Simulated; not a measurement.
What is wrong with this input? (NbAs2)

The input below was meant for crystalline NbAs2, with PBEsol, plane waves and PAW.

```yaml
crystal:
  lattice:
    - [4.684, -1.698, 0.0]
    - [4.684, 1.698, 0.0]
    - [-3.83093, 0.0, 6.79326]
  atoms:
    - { symbol: Nb, position: [0.1574, 0.1574, 0.1965] }
    - { symbol: Nb, position: [0.8426, 0.8426, 0.8035] }
    - { symbol: As, position: [0.4059, 0.4059, 0.1084] }
    - { symbol: As, position: [0.5941, 0.5941, 0.8916] }
    - { symbol: As, position: [0.86, 0.86, 0.472] }
    - { symbol: As, position: [0.14, 0.14, 0.528] }
basis:
  ecutwfc: 420
kpoints:
  mp_grid: { grid: [1, 1, 1] }
hamiltonian:
  xc: pbesol
scf:
  occupations: { method: gaussian, width: 0.1 }
output:
  forces: true
  stress: true
  eigenvalues: true
```

Command:

```bash
dft run input.yaml --threads 1 --pin off --max-ram 2560MiB --backend cpu --events-out ev --progress --plain --runs-dir out
```

Output, shortened (HF is the Harris–Foulkes energy, dr2 the density residual in eV):

```text
Pseudopotential: Nb, paw, valence charge 13, recommended cutoff 420 eV (normal)
Pseudopotential: As, paw, valence charge 15, recommended cutoff 420 eV (normal)
Crystal: 6 atoms, lattice volume = 108.059 Å³
Basis set: ecut = 420 eV, 2131 PW (Γ), exchange–correlation on 72×72×108 points (8 copies of the dense FFT grid, shifted against one another)
Bands: 52, of which v1, the nominal top of the filled ones, is band 43 counted from 1 (42 counted from 0)
Symmetry: 4 space group operations
Space group: C2/m (ITA 12), of the structure as read, at distance tolerance 4.8e-5 Å
k-points: 1
PAW frozen core: Nb, regenerated for the run's functional, and the local potential with it (the file was generated under x = pbe(κ = 0.804, μ = 0.2195), c = pbe(β = 0.0667))
PAW frozen core: As, regenerated for the run's functional, and the local potential with it (the file was generated under x = pbe(κ = 0.804, μ = 0.2195), c = pbe(β = 0.0667))
Initial density: superposition of atomic densities, corrected by the library's trained network
SCF iter   1: HF=-28241.852317 eV  Δρ=4.39e-2  dr2=4.00e0
SCF iter   2: HF=-28241.155872 eV  Δρ=2.46e-2  dr2=1.22e0
SCF iter   3: HF=-28240.853190 eV  Δρ=4.25e-3  dr2=2.23e-2
SCF iter   4: HF=-28240.853221 eV  Δρ=1.33e-3  dr2=2.36e-3
automatic band count: iteration 4 solves 50 bands in place of 52: the levels show a gap, and the empty bands left out lie too high to hold charge; the band table lists the bands solved (type scf.n_extra_bands for more)
   ...
SCF iter   7: HF=-28240.852282 eV  Δρ=3.33e-5  dr2=1.50e-6
SCF iter   8: HF=-28240.852283 eV  Δρ=7.05e-6  dr2=7.88e-8
SCF iter   9: F=-28240.852283 eV  HF=-28240.852283 eV  Δρ=3.31e-6  dr2=1.68e-8
SCF 1 converged in 9 iterations: F = -28240.852283 eV  dr2 = 1.68e-8
SCF converged after 9 iterations
Free energy (F): -28240.852283 eV
E sigma→0 (E₀):  -28240.852283 eV
Fermi energy:    15.093728 eV
--- Forces (eV/Å), atoms counted from 1 ---
  atom   1  Nb    -2.61220877     0.00000000     0.31689072
  atom   2  Nb     2.61220877     0.00000000    -0.31689072
  atom   3  As    -0.25486920     0.00000000    -1.55773522
  atom   4  As     0.25486920     0.00000000     1.55773522
  atom   5  As    -3.06628415     0.00000000    -1.03332034
  atom   6  As     3.06628415     0.00000000     1.03332034
--- Stress (GPa, compression-positive) ---
       -9.301422      -0.000000       1.625712
       -0.000000      10.942190       0.000000
        1.625710       0.000000       8.288156
  P = ⅓ Tr σ = 3.3096 GPa (33.096 kbar)
```

Task: Which fault does the input hold?
A. Fixed occupations on a metal
B. A smearing that washes the moments out
C. A functional's name that the program doesn't know
D. Plain mixing at a large step in a long cell
E. One k-point for a metal

Result: E. One point can't sample a Fermi surface. The cure is a converged mesh.

Mended input, as a difference:

```diff
 kpoints:
-  mp_grid: { grid: [1, 1, 1] }
+  mp_grid: { grid: [12, 12, 6] }
```

With the mended input the run converges and gives a pressure of -2.37 GPa, a largest force of 0.201 eV/Å, no gap. The faulty run's energy lay 947 meV per atom higher.

The mended run took 39 s on 1 thread of Intel(R) Xeon(R) 6975P-C (Granite Rapids) (shared host), peak memory 1.1 GiB.